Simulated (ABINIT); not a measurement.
# MgO2 (Pa-3) in ABINIT: reference runs

Aim: a first look at MgO2 with PBE, on the cell as given.

Program: ABINIT 10.8.3 (patched build). These are calculated values, not measurements. Logs are shortened: lines on timing, memory, paths and dates and some standing lists are left out, and cuts for length are marked. The log counts tension as positive stress, the text compression.

## Step 1: Starting point

It takes space group Pa-3 (No. 205, cubic). The conventional cell has a = 4.829 Å, b = 4.829 Å, c = 4.829 Å, α = 90.00°, β = 90.00°, γ = 90.00°. Around Mg (site symmetry -3) lie 6 O at 2.07 Å. O (site symmetry 3) has 1 O at 1.50 Å as nearest neighbours.

The cell is a database's computed one.

## Step 2: Single point, PBE

The input, run.abi:

```
# Pseudopotentials
pp_dirpath "./"
pseudos "Mg.GGA_PBE-JTH.xml, O.GGA_PBE-JTH.xml"

# Structure
acell 9.1247551303 9.1247551303 9.1247551303
rprim
     1.0000000000     0.0000000000     0.0000000000
     0.0000000000     1.0000000000     0.0000000000
     0.0000000000     0.0000000000     1.0000000000
ntypat 2
znucl 12 8
natom 12
typat 1 1 1 1 2 2 2 2 2 2 2 2
xred
     0.0000000000     0.0000000000     0.0000000000
     0.5000000000     0.0000000000     0.5000000000
     0.5000000000     0.5000000000     0.0000000000
     0.0000000000     0.5000000000     0.5000000000
     0.5894244400     0.9105755600     0.0894244400
     0.9105755600     0.0894244400     0.5894244400
     0.0894244400     0.5894244400     0.9105755600
     0.4105755600     0.4105755600     0.4105755600
     0.5894244400     0.5894244400     0.5894244400
     0.9105755600     0.4105755600     0.0894244400
     0.0894244400     0.9105755600     0.4105755600
     0.4105755600     0.0894244400     0.9105755600

# Plane-wave basis
ecut 23.0
pawecutdg 45.0
pawxcdev 0

# k points
kptopt 1
ngkpt 6 6 6
nshiftk 1
shiftk 0.0 0.0 0.0

# Exchange and correlation
ixc 11

# Bands and occupations
nband 53
occopt 3
tsmear 0.00183747

# SCF cycle
nstep 100
tolvrs 1.0e-9

# Output
iomode 3
prtwf 0
prtden 0
prteig 0
prtebands 0
```

Potentials or basis: JTH PAW PBE v2.0.

Started as:

```bash
$ abinit run.abi > log 2>&1
```

run.abo:

```text
.Version 10.8.3 of ABINIT
 Symmetries : space group Pa -3 (#205); Bravais cP (primitive cubic)
================================================================================
 Values of the parameters that define the memory need of the present run
     intxc =       0    ionmov =       0      iscf =      17    lmnmax =       8
     lnmax =       4     mgfft =      40  mpssoang =       2    mqgrid =    3001
     natom =      12  nloc_mem =       2    nspden =       1   nspinor =       1
    nsppol =       1      nsym =      24    n1xccc =       1    ntypat =       2
    occopt =       3   xclevel =       2
       mpw =        4022          nfft =       64000          nkpt =          24
 PAW method is used; the additional fine FFT grid is defined by:
   mgfftf=        60    nfftf =    216000
================================================================================
================================================================================

--------------------------------------------------------------------------------
------------- Echo of variables that govern the present computation ------------
--------------------------------------------------------------------------------
 -outvars: echo values of preprocessed input variables --------
            acell      9.1247551303E+00  9.1247551303E+00  9.1247551303E+00 Bohr
              amu      2.43050000E+01  1.59994000E+01
             ecut      2.30000000E+01 Hartree
              ixc          11
         kptrlatt        6    0    0      0    6    0      0    0    6
          kptrlen      5.47485308E+01
            natom          12
            nband          53
            ngfft          40      40      40
          ngfftdg          60      60      60
             nkpt          24
            nstep         100
             nsym          24
           ntypat           2
           occopt           3
        pawecutdg      4.50000000E+01 Hartree
         pawxcdev           0
           prtden           0
        prtebands           0
           prteig           0
            prtwf           0
          spgroup         205
           tolvrs      1.00000000E-09
           tsmear      1.83747000E-03 Hartree
            typat      1  1  1  1  2  2  2  2  2  2  2  2
           useylm           1
           xangst      0.0000000000E+00  0.0000000000E+00  0.0000000000E+00
                       2.4143062334E+00  0.0000000000E+00  2.4143062334E+00
                       2.4143062334E+00  2.4143062334E+00  0.0000000000E+00
                       0.0000000000E+00  2.4143062334E+00  2.4143062334E+00
                       2.8461021992E+00  4.3968165009E+00  4.3179596582E-01
                       4.3968165009E+00  4.3179596582E-01  2.8461021992E+00
                       4.3179596582E-01  2.8461021992E+00  4.3968165009E+00
                       1.9825102676E+00  1.9825102676E+00  1.9825102676E+00
                       2.8461021992E+00  2.8461021992E+00  2.8461021992E+00
                       4.3968165009E+00  1.9825102676E+00  4.3179596582E-01
                       4.3179596582E-01  4.3968165009E+00  1.9825102676E+00
                       1.9825102676E+00  4.3179596582E-01  4.3968165009E+00
            xcart      0.0000000000E+00  0.0000000000E+00  0.0000000000E+00
                       4.5623775652E+00  0.0000000000E+00  4.5623775652E+00
                       4.5623775652E+00  4.5623775652E+00  0.0000000000E+00
                       0.0000000000E+00  4.5623775652E+00  4.5623775652E+00
                       5.3783536828E+00  8.3087790126E+00  8.1597611766E-01
                       8.3087790126E+00  8.1597611766E-01  5.3783536828E+00
                       8.1597611766E-01  5.3783536828E+00  8.3087790126E+00
                       3.7464014475E+00  3.7464014475E+00  3.7464014475E+00
                       5.3783536828E+00  5.3783536828E+00  5.3783536828E+00
                       8.3087790126E+00  3.7464014475E+00  8.1597611766E-01
                       8.1597611766E-01  8.3087790126E+00  3.7464014475E+00
                       3.7464014475E+00  8.1597611766E-01  8.3087790126E+00
             xred      0.0000000000E+00  0.0000000000E+00  0.0000000000E+00
                       5.0000000000E-01  0.0000000000E+00  5.0000000000E-01
                       5.0000000000E-01  5.0000000000E-01  0.0000000000E+00
                       0.0000000000E+00  5.0000000000E-01  5.0000000000E-01
                       5.8942444000E-01  9.1057556000E-01  8.9424440000E-02
                       9.1057556000E-01  8.9424440000E-02  5.8942444000E-01
                       8.9424440000E-02  5.8942444000E-01  9.1057556000E-01
                       4.1057556000E-01  4.1057556000E-01  4.1057556000E-01
                       5.8942444000E-01  5.8942444000E-01  5.8942444000E-01
                       9.1057556000E-01  4.1057556000E-01  8.9424440000E-02
                       8.9424440000E-02  9.1057556000E-01  4.1057556000E-01
                       4.1057556000E-01  8.9424440000E-02  9.1057556000E-01
            znucl       12.00000    8.00000

================================================================================

 chkinp: Checking input parameters for consistency.

================================================================================
[... 193 lines left out ...]
    2     -0.00000000000000    -0.00000000000000     0.00000000000000
    3     -0.00000000000000    -0.00000000000000     0.00000000000000
    4     -0.00000000000000    -0.00000000000000     0.00000000000000
    5     -0.00167214340589     0.00167214340589    -0.00167214340589
    6      0.00167214340589    -0.00167214340589    -0.00167214340589
    7     -0.00167214340589    -0.00167214340589     0.00167214340589
    8      0.00167214340589     0.00167214340589     0.00167214340589
    9     -0.00167214340589    -0.00167214340589    -0.00167214340589
   10      0.00167214340589     0.00167214340589    -0.00167214340589
   11     -0.00167214340589     0.00167214340589     0.00167214340589
   12      0.00167214340589    -0.00167214340589     0.00167214340589
 frms,max,avg= 1.3652994E-03 1.6721434E-03   0.000E+00  0.000E+00  0.000E+00 h/b

 cartesian forces (eV/Angstrom) at end:
    1     -0.00000000000000    -0.00000000000000     0.00000000000000
    2     -0.00000000000000    -0.00000000000000     0.00000000000000
    3     -0.00000000000000    -0.00000000000000     0.00000000000000
    4     -0.00000000000000    -0.00000000000000     0.00000000000000
    5     -0.08598507110616     0.08598507110616    -0.08598507110616
    6      0.08598507110616    -0.08598507110616    -0.08598507110616
    7     -0.08598507110616    -0.08598507110616     0.08598507110616
    8      0.08598507110616     0.08598507110616     0.08598507110616
    9     -0.08598507110616    -0.08598507110616    -0.08598507110616
   10      0.08598507110616     0.08598507110616    -0.08598507110616
   11     -0.08598507110616     0.08598507110616     0.08598507110616
   12      0.08598507110616    -0.08598507110616     0.08598507110616
 frms,max,avg= 7.0206517E-02 8.5985071E-02   0.000E+00  0.000E+00  0.000E+00 e/A
 length scales=  9.124755130300  9.124755130300  9.124755130300 bohr
              =  4.828612466749  4.828612466749  4.828612466749 angstroms
 Fermi (or HOMO) energy (hartree) =   0.24135   Average Vxc (hartree)=  -0.38832
 Eigenvalues (hartree) for nkpt=  24  k points:
 kpt#   1, nband= 53, wtk=  0.00463, kpt=  0.0000  0.0000  0.0000 (reduced coord)
  -2.49856   -2.49850   -2.49850   -2.49850   -1.27750   -1.27750   -1.27750   -1.27722
  -1.27704   -1.27704   -1.27704   -1.27695   -1.27695   -1.27672   -1.27672   -1.27672
  -0.60579   -0.57644   -0.57644   -0.57644   -0.37065   -0.37065   -0.37065   -0.35522
  -0.04488   -0.03119   -0.03119   -0.03119   -0.01783   -0.01783   -0.01783    0.01542
   0.01542    0.05226    0.05226    0.05226    0.09925    0.09925    0.09925    0.15256
   0.15256    0.15256    0.17051    0.17051    0.33894    0.33940    0.33940    0.33940
   0.41246    0.57506    0.57506    0.57506    0.60474
      occupation numbers for kpt#   1
   2.00000    2.00000    2.00000    2.00000    2.00000    2.00000    2.00000    2.00000
   2.00000    2.00000    2.00000    2.00000    2.00000    2.00000    2.00000    2.00000
   2.00000    2.00000    2.00000    2.00000    2.00000    2.00000    2.00000    2.00000
   2.00000    2.00000    2.00000    2.00000    2.00000    2.00000    2.00000    2.00000
   2.00000    2.00000    2.00000    2.00000    2.00000    2.00000    2.00000    2.00000
   2.00000    2.00000    2.00000    2.00000    0.00000    0.00000    0.00000    0.00000
   0.00000    0.00000    0.00000    0.00000    0.00000
 prteigrs : prtvol=0 or 1, do not print more k-points.

--- !EnergyTerms
iteration_state     : {dtset: 1, }
comment             : Components of total free energy in Hartree
kinetic             :  7.51786463846796E+01
hartree             :  7.82149365212862E+01
xc                  : -2.87075790111688E+01
Ewald energy        : -2.32165856000627E+02
psp_core            :  9.62947373102952E+00
local_psp           : -2.58242208698796E+02
PAW spherical_terms : -2.75251879424816E+01
internal            : -3.83617775016079E+02
'-kT*entropy'       :  6.89300406325884E-15
total_energy        : -3.83617775016079E+02
total_energy_eV     : -1.04387714467864E+04
...

--- !EnergyTermsDC
iteration_state     : {dtset: 1, }
comment             : '"Double-counting" decomposition of free energy'
band_energy         : -5.59889583913345E+01
Ewald energy        : -2.32165856000627E+02
psp_core            :  9.62947373102952E+00
xc_dc               : -6.96447966339716E+01
PAW spherical_terms : -3.54476530766276E+01
internal            : -3.83617790371532E+02
'-kT*entropy'       :  6.89300406325884E-15
total_energy_dc     : -3.83617790371532E+02
total_energy_dc_eV  : -1.04387718646295E+04
...

--- !EnergyTermsWithPAWCore
iteration_state     : {dtset: 1, }
comment             : 'Components of total free energy, including PAW core contributions'
Total energy        : -1.40355260304348E+03
Total energy DC     : -1.40355261839894E+03
Total energy (eV)   : -3.81926119979683E+04
Total energy DC (eV): -3.81926124158114E+04
...

 Cartesian components of stress tensor (hartree/bohr^3)
  sigma(1 1)= -1.83032136E-04  sigma(3 2)=  0.00000000E+00
  sigma(2 2)= -1.83032136E-04  sigma(3 1)=  0.00000000E+00
  sigma(3 3)= -1.83032136E-04  sigma(2 1)=  0.00000000E+00

-Cartesian components of stress tensor (GPa)         [Pressure=  5.3850E+00 GPa]
- sigma(1 1)= -5.38499136E+00  sigma(3 2)=  0.00000000E+00
- sigma(2 2)= -5.38499136E+00  sigma(3 1)=  0.00000000E+00
- sigma(3 3)= -5.38499136E+00  sigma(2 1)=  0.00000000E+00

== END DATASET(S) ==============================================================
================================================================================

 -outvars: echo values of variables after computation  --------
            acell      9.1247551303E+00  9.1247551303E+00  9.1247551303E+00 Bohr
           etotal     -3.8361779037E+02
            fcart     -3.6140072416E-20 -1.8070036208E-20  1.8070036208E-20
                      -3.6140072416E-20 -1.8070036208E-20  1.8070036208E-20
                      -3.6140072416E-20 -1.8070036208E-20  1.8070036208E-20
                      -3.6140072416E-20 -1.8070036208E-20  1.8070036208E-20
                      -1.6721434059E-03  1.6721434059E-03 -1.6721434059E-03
                       1.6721434059E-03 -1.6721434059E-03 -1.6721434059E-03
                      -1.6721434059E-03 -1.6721434059E-03  1.6721434059E-03
                       1.6721434059E-03  1.6721434059E-03  1.6721434059E-03
                      -1.6721434059E-03 -1.6721434059E-03 -1.6721434059E-03
                       1.6721434059E-03  1.6721434059E-03 -1.6721434059E-03
                      -1.6721434059E-03  1.6721434059E-03  1.6721434059E-03
                       1.6721434059E-03 -1.6721434059E-03  1.6721434059E-03
           strten     -1.8303213603E-04 -1.8303213603E-04 -1.8303213603E-04
                       0.0000000000E+00  0.0000000000E+00  0.0000000000E+00
           xangst      0.0000000000E+00  0.0000000000E+00  0.0000000000E+00
                       2.4143062334E+00  0.0000000000E+00  2.4143062334E+00
                       2.4143062334E+00  2.4143062334E+00  0.0000000000E+00
                       0.0000000000E+00  2.4143062334E+00  2.4143062334E+00
                       2.8461021992E+00  4.3968165009E+00  4.3179596582E-01
                       4.3968165009E+00  4.3179596582E-01  2.8461021992E+00
                       4.3179596582E-01  2.8461021992E+00  4.3968165009E+00
                       1.9825102676E+00  1.9825102676E+00  1.9825102676E+00
                       2.8461021992E+00  2.8461021992E+00  2.8461021992E+00
                       4.3968165009E+00  1.9825102676E+00  4.3179596582E-01
                       4.3179596582E-01  4.3968165009E+00  1.9825102676E+00
                       1.9825102676E+00  4.3179596582E-01  4.3968165009E+00
             xred      0.0000000000E+00  0.0000000000E+00  0.0000000000E+00
                       5.0000000000E-01  0.0000000000E+00  5.0000000000E-01
                       5.0000000000E-01  5.0000000000E-01  0.0000000000E+00
                       0.0000000000E+00  5.0000000000E-01  5.0000000000E-01
                       5.8942444000E-01  9.1057556000E-01  8.9424440000E-02
                       9.1057556000E-01  8.9424440000E-02  5.8942444000E-01
                       8.9424440000E-02  5.8942444000E-01  9.1057556000E-01
                       4.1057556000E-01  4.1057556000E-01  4.1057556000E-01
                       5.8942444000E-01  5.8942444000E-01  5.8942444000E-01
                       9.1057556000E-01  4.1057556000E-01  8.9424440000E-02
                       8.9424440000E-02  9.1057556000E-01  4.1057556000E-01
                       4.1057556000E-01  8.9424440000E-02  9.1057556000E-01
 Calculation completed.
```

Run time: 4.1 min. Hardware: 1 thread of Arm Neoverse V1, shared host; peak memory 0.24 GiB.

What came out:

```yaml
Free_energy: -10438.7719 eV
Pressure: 5.4 GPa
Largest_force: 0.149 eV/Å
Band_gap_on_the_k_mesh: 3.97 eV, indirect (least direct gap 4.09 eV)
```

Forces in eV/Å, atoms in the order of the input:
```
Mg   0.000  0.000  0.000
Mg   0.000  0.000  0.000
Mg   0.000  0.000  0.000
Mg   0.000  0.000  0.000
O   -0.086  0.086 -0.086
O    0.086 -0.086 -0.086
O   -0.086 -0.086  0.086
O    0.086  0.086  0.086
O   -0.086 -0.086 -0.086
O    0.086  0.086 -0.086
O   -0.086  0.086  0.086
O    0.086 -0.086  0.086
```

Levels at points of the mesh, in eV from the valence-band top:
| k point | band 41 | band 42 | band 43 | band 44 | band 45 | band 46 | band 47 | band 48 |
| --- | --- | --- | --- | --- | --- | --- | --- | --- |
| (0.00, 0.00, 0.00) | -0.49 | -0.49 | 0.00 | 0.00 | 4.58 | 4.60 | 4.60 | 4.60 |
| (0.50, 0.00, 0.00) | -0.71 | -0.71 | -0.12 | -0.12 | 4.03 | 4.03 | 4.46 | 4.46 |
| (0.50, 0.50, 0.00) | -0.48 | -0.48 | -0.48 | -0.48 | 4.24 | 4.24 | 4.24 | 4.24 |
| (0.50, 0.50, 0.50) | -0.55 | -0.55 | -0.55 | -0.55 | 4.53 | 4.53 | 4.53 | 4.53 |

Caveat: the atomic spheres overlap. Expect the measured gap to be larger: semilocal functionals such as PBE lack the derivative discontinuity.
